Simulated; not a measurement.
**HgO: a single-point run**

The task is a single-point run on HgO. The structure is shown as the input types it.

Computed with an electronic-structure code (density functional or hybrid calculation with the settings of its input, plane waves (as first typed), unless a step's input says otherwise).

**1. The structure to begin with**

It takes space group I4/mmm (No. 139, tetragonal). The conventional cell has a = 3.386 Å, b = 3.386 Å, c = 4.928 Å, α = 90.00°, β = 90.00°, γ = 90.00°. Hg (site symmetry 4/mmm) is surrounded by 6 O at 2.39 to 2.46 Å. Around O (site symmetry 4/mmm) lie 6 Hg at 2.39 to 2.46 Å.

Coordinates:

```xyz
2
Lattice="-1.6930 2.4640 1.6931 1.6930 -2.4640 1.6931 1.6930 2.4640 -1.6931" Properties=species:S:1:pos:R:3 pbc="T T T"
Hg    0.0000    0.0000    0.2878
O     0.0000    2.4640    0.2878
```

**2. Input and run**

input.yaml reads:

```yaml
crystal:
  lattice:
    - [-1.6930350784, 2.4640447998, 1.6930940089]
    - [1.6930350784, -2.4640447998, 1.6930940089]
    - [1.6930350784, 2.4640447998, -1.6930940089]
  atoms:
    - { symbol: Hg, position: [0.085, 0.085, 0.0] }
    - { symbol: O, position: [0.585, 0.085, 0.5] }
kpoints:
  mp_grid: { grid: [8, 8, 8] }
hamiltonian:
  xc: pbesol
scf:
  occupations: { method: cold, width: 4 }
  n_extra_bands: 4
output:
  forces: true
  stress: true
  eigenvalues: true
```

Command:

```
$ dft run input.yaml --threads 4 --pin off --max-ram 3686MiB --backend cpu --events-out ev --progress --plain --runs-dir out
```

What happens when this is run?

This run ends as converged, with warnings (bands taken in, near symmetry operations not taken). Its log warns: «8 symmetry operations that the atoms keep within the bar at which the run's group was sought (crystal.symmetry.tolerance 1.0e-5 ...»

In the input, scf.occupations.method is cold; scf.occupations.width is 4. A smearing this wide moves electrons out of filled levels into empty ones.

The test: set scf.occupations.method to fermi_dirac and scf.occupations.width to 0.02.

Time and hardware: of two timed runs behind this (inputs of 2 atoms), the shorter took 0.83 s of wall time and the longer 0.85 s, on 4 threads (processor not recorded). Of these: PBEsol single point, 0.83 s. The program was a development build.
